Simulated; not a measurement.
MnAu2:

```
CELL_PARAMETERS angstrom
-1.68150 1.68150 4.29600
1.68150 -1.68150 4.29600
1.68150 1.68150 -4.29600
ATOMIC_POSITIONS crystal
Au 0.65000 0.65000 0.00000
Au 0.35000 0.35000 0.00000
Mn 0.00000 0.00000 0.00000
```

Program: an electronic-structure code. Alike in all runs: task single point; level PBEsol; potentials or basis built-in PAW; cell as given; cutoff (eV) 420; smearing fermi-dirac 0.05 eV.

Problem. Order these runs on this cell by their pressure, lowest first.
A. spin collinear, ferromagnetic start; fixed moment (μB) 3.0; k mesh 9 × 9 × 9
B. spin collinear, program default start; fixed moment (μB) 0.0; k mesh 9 × 9 × 9
C. spin collinear, ferromagnetic start; k mesh 11 × 11 × 11
D. spin collinear, ferromagnetic start; fixed moment (μB) 8.0; k mesh 9 × 9 × 9
E. spin collinear, ferromagnetic start; fixed moment (μB) 2.0; k mesh 9 × 9 × 9

Solution. B (-10.0 GPa), E (-6.2 GPa), A (-2.9 GPa), C (1.2 GPa), D (33.6 GPa).

Caveats: the PAW data sets come from PBE, with cores solved anew for the run's functional, which leaves a small shift of forces and pressure; the total moment is fixed, so each spin has its own Fermi level (some runs); the thresholds are loose for stress (some runs); the pressure on the cell as given is tens of GPa (some runs).

Cost: 5 timed runs behind this (PBEsol single point; inputs of 3 atoms) took 4.8 to 17 s of wall time each (median 10 s), on 2 threads of Arm Neoverse V1. Launch command: `dft run input.yaml --threads 2 --pin off --max-ram 5632MiB --backend cpu --events-out ev --progress --plain --runs-dir out`. The hosts were shared, so the times are rough. The program was a development build.
